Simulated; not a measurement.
An input for the program (SnS2 (Berndtite-2T)):

Contents of input.yaml:

```yaml
crystal:
  lattice:
    - [3.639, 0.0, 0.0]
    - [-1.8195, 3.1514664444, 0.0]
    - [0.0, 0.0, 5.868]
  atoms:
    - { symbol: Sn, position: [0.0, 0.0, 0.0], spin: 0.5, spin_axis: [0.0, 0.0, 0.5] }
    - { symbol: S, position: [0.6666666667, 0.3333333333, 0.75] }
    - { symbol: S, position: [0.3333333333, 0.6666666667, 0.25] }
hamiltonian:
  xc: hse06
  pseudopotentials: { kind: paw_fr }
  dispersion: d3bj
magnetization:
  noncollinear: true
  spin_orbit: true
kpoints:
  mp_grid: { grid: [5, 5, 3] }
scf:
  occupations: { method: fermi_dirac, width: 0.15 }
  algorithm: direct_min
output:
  forces: true
  stress: true
  eigenvalues: true
accuracy: low
```

Potentials or basis: built-in PAW.

Command:

```console
$ dft run input.yaml --threads 2 --pin off --max-ram 5120MiB --backend cpu --events-out ev --progress --plain --runs-dir out
```

Q: What does the program do with it?

A: The run stopped without a result. It printed:

Output:

```text
Error: scf.algorithm: direct_min / scf.convergence.dm_fallback with hamiltonian.xc: <hybrid> without scf.eigensolver.kind.support_functions — direct minimisation on plane waves has no term of exact exchange; use an LDA or a GGA, or take scf.algorithm: direct_min and scf.convergence.dm_fallback out of the deck
```

Time and hardware: the HSE06+D3(BJ) single point with spin-orbit coupling behind this (3 atoms in its input) lasted 0.02 s of wall time on 2 threads of Arm Neoverse V2. The host was shared with other jobs. The program was a development build.
